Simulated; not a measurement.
# CsH: from pressures at one cell to lattice constants

```
Cs H
1.0
     0.00000    3.18800    3.18800
     3.18800    0.00000    3.18800
     3.18800    3.18800    0.00000
Cs H
1 1
Direct
  0.00000 0.00000 0.00000
  0.50000 0.50000 0.50000
```

Conventional cell: a = 6.376 Å, b = 6.376 Å, c = 6.376 Å, α = 90.00°, β = 90.00°, γ = 90.00°. Around Cs (atom 1) lie 6 H at 3.19 Å. Around H (atom 2) lie 6 Cs at 3.19 Å.

The cell is COD entry 9008622, as deposited and not checked against the literature; nothing was relaxed.

No spin–orbit coupling, which matters for the heavy atoms here.

All-electron LAPW, scalar-relativistic.

The runs use a Γ-centred 8×8×8 k mesh, Fermi–Dirac smearing of 0.03 eV, basis error target 0.5 meV/atom, no spin polarisation.

With PBE, a Birch–Murnaghan fit over five volumes gives V0 = 33.31 Å³/atom, B0 = 9.1 GPa and B0′ = 3.74. At the listed cell (32.40 Å³/atom) the functionals give these pressures:

```
functional  P (GPa)
       PBE     0.26
       LDA    -1.25
    PBEsol    -0.52
    r²SCAN     0.01
```

Task: Taking the stiffness at this cell, B = B0 + B0′P = 10.0 GPa, to hold for all functionals, estimate each one's zero-pressure volume for this shape.

Result: Murnaghan's form from the cell, V0 = V (1 − B0′P/B)^(−1/B0′), gives PBEsol 30.89, r²SCAN 32.45 Å³/atom, against 33.31 for PBE; in length, PBEsol -2.5 %, r²SCAN -0.9 % from PBE. Each functional's own stiffness differs, by 20 to 30 % at times, and the shifts of volume are uncertain by as much. LDA lies too far from zero pressure for this estimate.

Task: A second r²SCAN run at V/V(cell) = 1.04 gives -0.34 GPa. Use both r²SCAN points to improve its estimate.

Result: The mean modulus over that step is −ΔP/Δln V = 9 GPa. A Murnaghan curve with the same B0′ through both points has B0 = 10 GPa and V0 = 32.45 Å³/atom, which confirms the first estimate of 32.45.

Time and hardware: 9 timed runs behind this (inputs of 2 atoms) took 2 to 8.9 s of wall time each (median 3 s), on one thread of Arm Neoverse V1 (where recorded). Launch command: `dft run input.yaml --threads 1 --pin off --max-ram 2048MiB --backend cpu --events-out ev --progress --plain --runs-dir out`. Some hosts were shared, so the times are rough. The program was a development build.
